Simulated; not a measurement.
## HfSn₂: competing structures

Theory: DFT PBE, scalar-relativistic, plane waves, PAW. All cells share a 420 eV cutoff and Γ-centred k meshes spaced at most 0.3 Å⁻¹ (0.19 for metals, 2π included).

All energies are static (0 K, no zero-point motion). Only the structures computed here compete, so a lower one can exist. For metals, differences of a few meV/atom aren't resolved. Spin–orbit coupling is left out. No run is spin-polarised.

```csv
#,started from,space group,atoms,V (Å³/atom),ΔE (meV/atom),gap on mesh (eV)
1,database cell,P6_222 (No. 180),9,22.7,0,0.00
2,MoSi2 (C11b) type,I4/mmm (No. 139),3,23.1,116,0.00
3,"tetragonal zirconia type, changed",I4/mmm (No. 139),3,26.8,263,0.00
4,cadmium chloride type,R-3m (No. 166),3,25.9,296,0.00
```

The lowest structure: Space group P6_222 (No. 180), hexagonal, a = 5.540 Å, c = 7.700 Å. Around Hf lie 10 Sn at 3.02–3.20 Å and 4 Hf at 3.78 Å; Sn has 5 Hf at 3.02–3.20 Å, 5 Sn at 3.03–3.22 Å and 4 Sn at 3.76–3.79 Å. Its energy against the elements is -0.26 eV/atom. The zero of energy is the lowest elemental structures computed at the same level; no fitted shifts are applied.

```
Hf Sn
1.0
     5.54015    0.00000    0.00000
    -2.77008    4.79791    0.00000
     0.00000    0.00000    7.70028
Hf Sn
3 6
Direct
  0.50000 0.50000 0.33333
  0.50000 0.00000 0.00000
  0.00000 0.50000 0.66667
  0.16779 0.83221 0.33333
  0.16779 0.33559 0.00000
  0.66441 0.83221 0.66667
  0.83221 0.16779 0.33333
  0.83221 0.66441 0.00000
  0.33559 0.16779 0.66667
```

The second: Space group I4/mmm (No. 139), tetragonal, a = 3.765 Å, c = 9.765 Å. Hf is coordinated by 8 Sn at 3.09 Å, 2 Sn at 3.31 Å and 4 Hf at 3.77 Å; Sn has 4 Hf at 3.09 Å, 5 Sn at 3.15–3.18 Å, 1 Hf at 3.31 Å and 4 Sn at 3.77 Å.

Time and hardware: 8 of the runs behind this (inputs of 2 to 9 atoms) needed 6.6 s to 13 min of wall time each (median 59 s), on 1 to 8 threads of various Arm Neoverse and Intel Xeon processors (where recorded). Launch command of the longest: `dft run input.yaml --threads 1 --pin off --max-ram 2560MiB --backend cpu --events-out ev --progress --plain --runs-dir out`. Some hosts were shared, and the program was a development build.
